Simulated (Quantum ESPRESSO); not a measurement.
## Mo2N under changes of volume

One of the cells (11.990 Å³/atom); the others are scaled copies at fixed shape and fractional positions:

```xyz
3
Lattice="1.4408 0.8318 5.0021 -1.4408 0.8318 5.0021 0.0000 -1.6637 5.0021" Properties=species:S:1:pos:R:3 pbc="T T T"
Mo    0.0000    0.0000   11.3614
Mo    0.0000    0.0000    3.6449
N     0.0000    0.0000    0.0000
```

The cell comes from a database or a generator and needn't be the stable form of this composition.

- Program: Quantum ESPRESSO 7.5
- Functional: PBEsol
- Potentials or basis: GBRV 1.5 PBEsol
- Cutoff: 612 eV
- Density cutoff: 4898 eV
- k mesh: 11 × 11 × 11
- Occupations: fermi-dirac, width 0.05 eV
- Spin: no spin polarisation

```csv
volume (Å³/atom),energy over the lowest point (meV/atom),pressure (GPa),largest force (eV/Å)
11.271,19.22,13.9,0.041
11.510,?,?,?
11.750,0.00,-1.4,0.184
11.990,6.33,-7.8,0.281
12.230,21.80,-13.6,0.370
12.470,45.48,-18.8,0.450
12.709,76.49,-23.4,0.523
```

Task: What does the run at 11.510 Å³/atom give?

Result: Energy over the lowest point 3.91 meV/atom; pressure 5.9 GPa; largest force 0.077 eV/Å.

Worked out: A Birch-Murnaghan fit of order 3 (a polynomial in V^(-2/3)) to the other rows has its minimum at 11.72 Å³/atom with B0 = V·E''(V) = 338 GPa and B' = 4.3 at fixed shape and positions, which overstates the stiffness. It gives 3.96 meV/atom at 11.510 Å³/atom, against the run's 3.91, and -dE/dV = 6.3 GPa, against 5.9.

Energies are extrapolated to zero smearing.

Timing: 7 timed runs behind this (PBEsol single point; inputs of 3 atoms) needed 96 s to 1.8 min of wall time each (median 97 s), on 2 MPI ranks of Arm Neoverse V2. Launch command: `OMP_NUM_THREADS=1 mpirun -n 2 pw.x -nk 2 -in pw.in > pw.out`. The hosts were shared with other jobs.
